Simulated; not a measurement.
## Calculated Sn-119 Mössbauer parameters for Li₅SnP₃

Cell: a Materials Project structure (computed, not necessarily an observed phase).

```
Li Sn P
1.0
     6.68767   -3.00358    0.00000
     6.68767    3.00358    0.00000
    -2.70255    0.00000    8.05759
Li Sn P
10 2 6
Direct
  0.57653 0.08295 0.90960
  0.08871 0.57905 0.92404
  0.91705 0.42347 0.59040
  0.57905 0.08871 0.42404
  0.24687 0.75313 0.25000
  0.08295 0.57653 0.40960
  0.91129 0.42095 0.07596
  0.42347 0.91705 0.09040
  0.75313 0.24687 0.75000
  0.42095 0.91129 0.57596
  0.73369 0.26631 0.25000
  0.26631 0.73369 0.75000
  0.00000 0.00000 0.00000
  0.00000 0.00000 0.50000
  0.34457 0.32483 0.17034
  0.65543 0.67517 0.82966
  0.32483 0.34457 0.67034
  0.67517 0.65543 0.32966
```

Atoms are numbered from 1 in the order listed; like atoms form one site, named after its first atom.

All values are calculated (DFT, r2SCAN, plane waves and PAW, scalar-relativistic, 500 eV cutoff, Γ-centred 6×6×4 k-points, Fermi–Dirac smearing 0.05 eV), not measured.

Isomer shifts (against SnO₂) follow from the electron density at the nucleus, δ = α(ρ − ρ₀), with α = 0.093 mm s⁻¹ a₀³ and ρ₀ = 183072.84 a₀⁻³ from a line fitted to 8 measured compounds at this level of theory (rms miss 0.14 mm/s). ΔE_Q = ½eQV_zz(1 + η²/3)^½ with Q = -0.132 b for the 23.9 keV state.

**Question.** Where do the absorption lines lie?

**Answer.** Sn (2 atoms a cell): δ = 1.69, |ΔE_Q| = 1.31 mm/s, a doublet at 1.03 and 2.35 mm/s.

With no gap above 0.1 eV, as in a metal, the gradients can converge slowly in k. Without spin–orbit coupling (the program notes it for Sn) the gradients can shift by some per cent, and by up to a factor of two, as the program warns. With these PAW files V_zz is typically within 2 to 3 % of all-electron values, but misses above 10 % occur on Sn. Semilocal functionals make gaps too small and can close them, so the real compound need not be a metal.

A run of the calculation behind this (18 atoms in its input) took 82 s of wall time on one thread of Intel Xeon 6975P-C (Granite Rapids). Launch command: `dft run input.yaml --threads 1 --pin off --max-ram 2560MiB --backend cpu --events-out ev --progress --plain --runs-dir out`. The host was shared with other jobs. The program was a development build.
